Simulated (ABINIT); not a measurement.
# LaP (Fm-3m) in ABINIT: further runs

Aim: see how the results for LaP move with the level of theory and the settings. Levels: LDA, PBEsol. Tasks: single point, relaxation of cell and atoms.

Everything below comes from runs of ABINIT 10.8.3 (patched build). Logs are shortened: lines on timing, memory, paths and dates and some standing lists are left out, and cuts for length are marked. The log counts tension as positive stress, the text compression.

**1. Starting point**

It takes space group Fm-3m (No. 225, cubic). Conventional cell: a = 6.025 Å, b = 6.025 Å, c = 6.025 Å, α = 90.00°, β = 90.00°, γ = 90.00°. Around La (site symmetry m-3m) lie 6 P at 3.01 Å. Around P (site symmetry m-3m) lie 6 La at 3.01 Å.

**2. Single point, LDA (cell relaxed)**

The input, run.abi:

```
# Pseudopotentials
pp_dirpath "./"
pseudos "La_sc.hgh, P.hgh"

# Structure
acell 4.200124209 4.200124209 4.200124209 Angstrom
rprim
     0.0000000000     0.7071067812     0.7071067812
     0.7071067812     0.0000000000     0.7071067812
     0.7071067812     0.7071067812     0.0000000000
ntypat 2
znucl 57 15
natom 2
typat 1 2
xcart
     0.0000000000     0.0000000000     0.0000000000
     5.6123662335     5.6123662335     5.6123662335
chkprim 0
chksymtnons 0
tolsym 1.0e-6

# Plane-wave basis
ecut 41.0

# k points
kptopt 1
ngkpt 6 6 6
nshiftk 1
shiftk 0.0 0.0 0.0

# Exchange and correlation
ixc 7

# Bands and occupations
nband 15
occopt 3
tsmear 0.05 eV

# SCF cycle
nstep 100
tolvrs 1.0e-10

# Output
iomode 3
prtwf 0
prtden 0
prteig 0
prtebands 0
prtvol 2
```

Potentials or basis: HGH LDA semicore.

On the command line:

```console
> mpirun --bind-to none -np 4 abinit run.abi > log 2>&1
```

run.abo:

```text
.Version 10.8.3 of ABINIT
 Symmetries : space group Fm -3 m (#225); Bravais cF (face-center cubic)
================================================================================
 Values of the parameters that define the memory need of the present run
     intxc =       0    ionmov =       0      iscf =       7    lmnmax =       7
     lnmax =       7     mgfft =      48  mpssoang =       4    mqgrid =    3001
     natom =       2  nloc_mem =       1    nspden =       1   nspinor =       1
    nsppol =       1      nsym =      48    n1xccc =       0    ntypat =       2
    occopt =       3   xclevel =       1
       mpw =        4462          nfft =      110592          nkpt =          16
================================================================================
================================================================================

--------------------------------------------------------------------------------
------------- Echo of variables that govern the present computation ------------
--------------------------------------------------------------------------------
 -outvars: echo values of preprocessed input variables --------
            acell      7.9370844498E+00  7.9370844498E+00  7.9370844498E+00 Bohr
              amu      1.38905500E+02  3.09737620E+01
          chkprim           0
      chksymtnons           0
             ecut      4.10000000E+01 Hartree
              ixc           7
         kptrlatt        6    0    0      0    6    0      0    0    6
          kptrlen      4.76225067E+01
            natom           2
            nband          15
            ngfft          48      48      48
             nkpt          16
            nstep         100
             nsym          48
           ntypat           2
           occopt           3
           prtden           0
        prtebands           0
           prteig           0
           prtvol           2
            prtwf           0
            rprim      0.0000000000E+00  7.0710678120E-01  7.0710678120E-01
                       7.0710678120E-01  0.0000000000E+00  7.0710678120E-01
                       7.0710678120E-01  7.0710678120E-01  0.0000000000E+00
          spgroup         225
           tolsym      1.00000000E-06
           tolvrs      1.00000000E-10
           tsmear      1.83746611E-03 Hartree
            typat      1  2
           xangst      0.0000000000E+00  0.0000000000E+00  0.0000000000E+00
                       2.9699363101E+00  2.9699363101E+00  2.9699363101E+00
            xcart      0.0000000000E+00  0.0000000000E+00  0.0000000000E+00
                       5.6123662374E+00  5.6123662374E+00  5.6123662374E+00
             xred      0.0000000000E+00  0.0000000000E+00  0.0000000000E+00
                       5.0000000000E-01  5.0000000000E-01  5.0000000000E-01
            znucl       57.00000   15.00000

================================================================================

 chkinp: Checking input parameters for consistency.

================================================================================
== DATASET  1 ==================================================================

--- !DatasetInfo
iteration_state: {dtset: 1, }
dimensions: {natom: 2, nkpt: 16, mband: 15, nsppol: 1, nspinor: 1, nspden: 1, mpw: 4462, }
cutoff_energies: {ecut:  41.0, pawecutdg:  -1.0, }
electrons: {nelect:   1.60000000E+01, charge:   0.00000000E+00, occopt:   3.00000000E+00, tsmear:   1.83746611E-03, }
meta: {optdriver: 0, ionmov: 0, optcell: 0, iscf: 7, paral_kgb: 0, }
...

 Exchange-correlation functional for the present dataset will be:
[... 122 lines left out ...]
  2.94E-16 1.78E-15 1.03E-16 1.46E-16 1.85E-15 9.47E-16 3.18E-16 1.92E-16
  3.34E-09 1.79E-09 6.25E-09 1.99E-10 7.80E-08 7.92E-07 1.17E-06
   0.1667  0.1667  0.0000    1  9.79760E-07 kpt; spin; max resid(k); each band:
  4.50E-16 6.39E-16 3.04E-16 3.05E-16 1.59E-15 8.19E-15 3.81E-14 8.49E-14
  1.37E-12 1.47E-10 1.99E-09 2.46E-09 5.20E-11 9.80E-07 1.06E-07
   0.3333  0.1667  0.0000    1  1.68176E-04 kpt; spin; max resid(k); each band:
  3.35E-16 1.15E-15 3.78E-16 2.75E-16 1.59E-15 1.38E-14 9.46E-15 5.14E-14
[... 16 lines left out ...]
  -0.3333  0.3333  0.0000    1  3.79488E-05 kpt; spin; max resid(k); each band:
  2.72E-16 1.15E-15 9.14E-16 3.11E-16 1.27E-15 3.57E-14 1.60E-14 8.70E-14
  1.85E-10 1.56E-08 2.06E-08 1.32E-07 3.08E-06 1.15E-05 3.79E-05
   0.5000  0.5000  0.0000    1  1.48647E-06 kpt; spin; max resid(k); each band:
  5.23E-16 1.18E-15 6.22E-16 6.21E-16 1.08E-15 7.81E-15 1.79E-13 1.40E-12
  2.33E-12 8.22E-10 4.36E-08 1.86E-07 1.12E-07 1.49E-06 3.51E-07
   0.5000  0.3333  0.1667    1  2.87250E-04 kpt; spin; max resid(k); each band:
  2.90E-16 1.28E-15 6.29E-16 2.65E-16 1.43E-15 3.02E-15 7.60E-14 2.63E-13
  3.42E-11 9.04E-09 2.16E-07 2.66E-08 3.82E-07 2.76E-05 2.87E-04
  -0.3333  0.3333  0.1667    1  8.97521E-05 kpt; spin; max resid(k); each band:
  2.97E-16 1.28E-15 7.39E-16 4.21E-16 1.40E-15 1.65E-14 7.32E-14 5.42E-13
  3.21E-10 5.98E-10 4.56E-07 1.78E-07 6.30E-07 2.18E-05 8.98E-05
  -0.3333  0.5000  0.1667    1  1.25330E-04 kpt; spin; max resid(k); each band:
  3.13E-16 1.04E-15 7.50E-16 6.42E-16 1.26E-15 1.28E-14 8.73E-14 2.20E-14
  1.20E-11 1.35E-08 6.81E-08 9.56E-07 3.22E-06 5.23E-05 1.25E-04
 reduced coordinates (array xred) for    2 atoms
       0.000000000000      0.000000000000      0.000000000000
       0.500000000000      0.500000000000      0.500000000000
 rms dE/dt=  0.0000E+00; max dE/dt=  0.0000E+00; dE/dt below (all hartree)
    1       0.000000000000      0.000000000000      0.000000000000
    2       0.000000000000      0.000000000000      0.000000000000

 cartesian coordinates (angstrom) at end:
    1      0.00000000000000     0.00000000000000     0.00000000000000
    2      2.96993631006619     2.96993631006619     2.96993631006619

 cartesian forces (hartree/bohr) at end:
    1     -0.00000000000000    -0.00000000000000    -0.00000000000000
    2     -0.00000000000000    -0.00000000000000    -0.00000000000000
 frms,max,avg= 0.0000000E+00 0.0000000E+00   0.000E+00  0.000E+00  0.000E+00 h/b

 cartesian forces (eV/Angstrom) at end:
    1     -0.00000000000000    -0.00000000000000    -0.00000000000000
    2     -0.00000000000000    -0.00000000000000    -0.00000000000000
 frms,max,avg= 0.0000000E+00 0.0000000E+00   0.000E+00  0.000E+00  0.000E+00 e/A
 length scales=  7.937084449805  7.937084449805  7.937084449805 bohr
              =  4.200124209000  4.200124209000  4.200124209000 angstroms
 Fermi (or HOMO) energy (hartree) =   0.19411   Average Vxc (hartree)=  -0.36651
 Eigenvalues (hartree) for nkpt=  16  k points:
 kpt#   1, nband= 15, wtk=  0.00463, kpt=  0.0000  0.0000  0.0000 (reduced coord)
  -1.00264   -0.37317   -0.37317   -0.37317   -0.14913    0.20449    0.20449    0.20449
   0.25207    0.25207    0.25207    0.28624    0.28624    0.35135    0.38776
      occupation numbers for kpt#   1
   2.00000    2.00000    2.00000    2.00000    2.00000    0.00699    0.00699    0.00699
   0.00000    0.00000    0.00000    0.00000    0.00000    0.00000    0.00000
 kpt#   2, nband= 15, wtk=  0.03704, kpt=  0.1667  0.0000  0.0000 (reduced coord)
  -1.00214   -0.38130   -0.37372   -0.37372   -0.13458    0.15708    0.17192    0.17192
   0.26508    0.27011    0.27011    0.33461    0.33461    0.39610    0.40981
      occupation numbers for kpt#   2
   2.00000    2.00000    2.00000    2.00000    2.00000    2.00000    1.99999    1.99999
   0.00000    0.00000    0.00000    0.00000    0.00000    0.00000    0.00000
 kpt#   3, nband= 15, wtk=  0.03704, kpt=  0.3333  0.0000  0.0000 (reduced coord)
  -1.00112   -0.39566   -0.37480   -0.37480   -0.10472    0.09874    0.13785    0.13785
   0.29259    0.31494    0.31494    0.40904    0.40905    0.42749    0.43642
      occupation numbers for kpt#   3
   2.00000    2.00000    2.00000    2.00000    2.00000    2.00000    2.00000    2.00000
[... 64 lines left out ...]
      occupation numbers for kpt#  14
   2.00000    2.00000    2.00000    2.00000    2.00000    2.00000    2.00000    2.00000
   0.00000    0.00000    0.00000    0.00000    0.00000    0.00000    0.00000
 kpt#  15, nband= 15, wtk=  0.11111, kpt= -0.3333  0.3333  0.1667 (reduced coord)
  -1.00012   -0.39372   -0.38500   -0.37965   -0.11143    0.11275    0.14747    0.14941
   0.29619    0.30202    0.38687    0.39975    0.40419    0.42962    0.45077
      occupation numbers for kpt#  15
   2.00000    2.00000    2.00000    2.00000    2.00000    2.00000    2.00000    2.00000
   0.00000    0.00000    0.00000    0.00000    0.00000    0.00000    0.00000
 kpt#  16, nband= 15, wtk=  0.05556, kpt= -0.3333  0.5000  0.1667 (reduced coord)
  -0.99997   -0.39121   -0.38483   -0.38332   -0.12278    0.14132    0.15663    0.15800
   0.25152    0.34067    0.36816    0.40150    0.40196    0.43479    0.45822
      occupation numbers for kpt#  16
   2.00000    2.00000    2.00000    2.00000    2.00000    2.00000    2.00000    2.00000
   0.00000    0.00000    0.00000    0.00000    0.00000    0.00000    0.00000
 Total charge density [el/Bohr^3]
)     Maximum=    2.7440E-01  at reduced coord.    0.8958    0.9583    0.9583
)Next maximum=    2.7440E-01  at reduced coord.    0.1875    0.9583    0.9583
)     Minimum=    1.7015E-05  at reduced coord.    0.0000    0.0000    0.0000
)Next minimum=    3.6278E-05  at reduced coord.    0.5000    0.5000    0.5000
   Integrated=    1.6000E+01

--- !EnergyTerms
iteration_state     : {dtset: 1, }
comment             : Components of total free energy in Hartree
kinetic             :  1.10590647256124E+01
hartree             :  3.96167535129210E+00
xc                  : -6.01983847689487E+00
Ewald energy        : -3.51572067273654E+01
psp_core            :  2.47103122377559E+00
local_psp           : -1.58288442183377E+01
non_local_psp       :  1.02656727530238E+00
internal            : -3.84875508466155E+01
'-kT*entropy'       : -2.26518471838300E-04
total_energy        : -3.84877773650873E+01
total_energy_eV     : -1.04730577563072E+03
band_energy         : -3.68738332643566E+00
...

 Cartesian components of stress tensor (hartree/bohr^3)
  sigma(1 1)=  3.71498329E-05  sigma(3 2)=  0.00000000E+00
  sigma(2 2)=  3.71498329E-05  sigma(3 1)=  0.00000000E+00
  sigma(3 3)=  3.71498329E-05  sigma(2 1)=  0.00000000E+00

-Cartesian components of stress tensor (GPa)         [Pressure= -1.0930E+00 GPa]
- sigma(1 1)=  1.09298582E+00  sigma(3 2)=  0.00000000E+00
- sigma(2 2)=  1.09298582E+00  sigma(3 1)=  0.00000000E+00
- sigma(3 3)=  1.09298582E+00  sigma(2 1)=  0.00000000E+00

== END DATASET(S) ==============================================================
================================================================================

 -outvars: echo values of variables after computation  --------
            acell      7.9370844498E+00  7.9370844498E+00  7.9370844498E+00 Bohr
           etotal     -3.8487777365E+01
            fcart     -0.0000000000E+00 -0.0000000000E+00 -0.0000000000E+00
                      -0.0000000000E+00 -0.0000000000E+00 -0.0000000000E+00
            rprim      0.0000000000E+00  7.0710678120E-01  7.0710678120E-01
                       7.0710678120E-01  0.0000000000E+00  7.0710678120E-01
                       7.0710678120E-01  7.0710678120E-01  0.0000000000E+00
           strten      3.7149832948E-05  3.7149832948E-05  3.7149832948E-05
                       0.0000000000E+00  0.0000000000E+00  0.0000000000E+00
           xangst      0.0000000000E+00  0.0000000000E+00  0.0000000000E+00
                       2.9699363101E+00  2.9699363101E+00  2.9699363101E+00
             xred      0.0000000000E+00  0.0000000000E+00  0.0000000000E+00
                       5.0000000000E-01  5.0000000000E-01  5.0000000000E-01
 Calculation completed.
```

It took 12 s on 4 MPI ranks of Intel Xeon 6975P-C (Granite Rapids), shared host; peak memory 0.32 GiB.

Results:

```
Free energy                                           : -1047.3058 eV
Pressure                                              : -1.1 GPa
Band gap on the k mesh                                : none (metal or under the smearing width)
Valence electrons inside the program's atomic spheres : La 6.03; P 2.78
```

Levels at points of the mesh, in eV from the Fermi level:
| k point | band 6 | band 7 | band 8 | band 9 | band 10 | band 11 |
| --- | --- | --- | --- | --- | --- | --- |
| (0.00, 0.00, 0.00) | 0.28 | 0.28 | 0.28 | 1.58 | 1.58 | 1.58 |
| (0.50, 0.00, 0.00) | -3.29 | -1.86 | -1.86 | 3.87 | 4.55 | 4.55 |
| (0.50, 0.50, 0.00) | -0.90 | -0.38 | -0.02 | -0.02 | 3.78 | 5.63 |

Caveat: HGH potentials are hard and often keep d shells in the core, so these values are rough.

**3. Relaxation of cell and atoms, LDA**

The input, run.abi:

```
# Pseudopotentials
pp_dirpath "./"
pseudos "La_sc.hgh, P.hgh"

# Structure
acell 3*1.0 Angstrom
rprim
     0.0000000000     3.0125000000     3.0125000000
     3.0125000000     0.0000000000     3.0125000000
     3.0125000000     3.0125000000     0.0000000000
ntypat 2
znucl 57 15
natom 2
typat 1 2
chkprim 0
chksymtnons 0
tolsym 1.0e-6
xred
            0.0            0.0            0.0
            1/2            1/2            1/2

# Plane-wave basis
ecut 41.0
ecutsm 0.5

# k points
kptopt 1
ngkpt 6 6 6
nshiftk 1
shiftk 0.0 0.0 0.0

# Exchange and correlation
ixc 7

# Bands and occupations
nband 15
occopt 3
tsmear 0.00183747

# SCF cycle
nstep 80
tolvrs 1.0e-12

# Output
iomode 3
prteig 0
prtebands 0
prtwf 0
prtden 0

# Relaxation
ionmov 2
optcell 2
ntime 50
tolmxf 2.0e-5
dilatmx 1.08
```

Potentials or basis: HGH LDA semicore.

On the command line:

```console
> mpirun --bind-to none -np 4 abinit run.abi > log 2>&1
```

Run time: 2.4 min. Hardware: 4 MPI ranks of Intel Xeon 6975P-C (Granite Rapids), shared host; peak memory 0.36 GiB.

It converged, with:

```yaml
Free_energy: -1047.3024 eV
Relaxed_volume: 26.20 Å³/atom
Relaxed_cell: a = 4.200 Å, b = 4.200 Å, c = 4.200 Å, α = 60.00°, β = 60.00°, γ = 60.00°
Space_group_after_relaxing_to_0.05_Å: Fm-3m (No. 225)
Energy_gained_by_relaxing: 11.4 meV/atom
Ionic_steps: 5
Pressure_after_relaxing: 0.0 GPa
Band_gap_on_the_k_mesh: none (metal or under the smearing width)
```

The path:
```
step  energy change (eV)  largest force (eV/Å)  pressure (GPa)  volume (Å³)
   1              0.0000                0.0000           -3.13        54.68
   2             -0.0090                0.0000           -2.39        54.16
   3             -0.0227                0.0000           -0.15        52.56
   4             -0.0227                0.0000           -0.06        52.46
   5             -0.0227                0.0000            0.00        52.39
```

Final structure:
```
CELL_PARAMETERS angstrom
0.00000 2.96994 2.96994
2.96994 0.00000 2.96994
2.96994 2.96994 0.00000
ATOMIC_POSITIONS crystal
La 0.00000 0.00000 0.00000
P 0.50000 0.50000 0.50000
```

Caveat: HGH potentials are hard and often keep d shells in the core, so these values are rough.

(Continued in part 2 of 2.)
